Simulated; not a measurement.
# RbBiS2 under strains and displacements

Method: DFT PBE, scalar-relativistic, plane waves, PAW.

Cutoff 420 eV; k points 9×9×9 on the computed 4-atom cell (Γ-centred); Gaussian smearing, width 0.02 eV; no spin polarisation.

Reference cell:

```yaml
crystal:
  lattice:
    - [2.07775, 1.19959, 7.71385]
    - [-2.07775, 1.19959, 7.71385]
    - [0.00000, -2.39917, 7.71385]
  atoms:
    - { symbol: Rb, position: [0.50000, 0.50000, 0.50000] }
    - { symbol: Bi, position: [0.00000, 0.00000, 0.00000] }
    - { symbol: S, position: [0.73385, 0.73385, 0.73385] }
    - { symbol: S, position: [0.26615, 0.26615, 0.26615] }
```

Each variant moves atoms of this cell by the vectors given, if any (Å), and then applies a symmetric strain (tensor components, Cartesian axes). The reference cell isn't relaxed at this level. Energies are per atom at zero smearing, counted from the lowest variant. Pressure is positive in compression.

1. strain (xx yy zz yz xz xy, %) 0.35 0.35 6.35 0.00 0.00 0.00; moves: S3 (0.000, 0.000, 0.354); S4 (0.000, 0.000, -0.354)
2. strain (xx yy zz yz xz xy, %) 1.35 4.80 -1.63 3.46 6.00 -2.99; moves: Rb1 (0.007, -0.012, 0.000); Bi2 (0.015, -0.025, 0.000); S3 (-0.003, 0.023, -0.027); S4 (-0.018, 0.014, 0.027)
3. strain (xx yy zz yz xz xy, %) 1.08 1.08 7.08 0.00 0.00 0.00; moves: S3 (0.000, 0.000, 0.141); S4 (0.000, 0.000, -0.141)

```json
{"variant": "1", "ΔE (meV/atom)": "220.9", "P (GPa)": "-4.12", "largest force (eV/Å)": "2.34", "gap on mesh (eV)": "1.82", "space group": "R-3m"}
{"variant": "2", "ΔE (meV/atom)": "0.0", "P (GPa)": "-0.22", "largest force (eV/Å)": "0.59", "gap on mesh (eV)": "0.88", "space group": "C2"}
{"variant": "3", "ΔE (meV/atom)": "34.6", "P (GPa)": "-3.99", "largest force (eV/Å)": "1.23", "gap on mesh (eV)": "1.67", "space group": "R-3m"}
```

Spin-orbit coupling is left out, which matters for the bands of heavy elements. An odd mesh misses points on the zone edge, so a gap read on it can be too wide.

Timing: 3 timed runs behind this (PBE single point; inputs of 4 atoms) took 14 to 63 s of wall time each, on one thread (processor not recorded). The program was a development build.
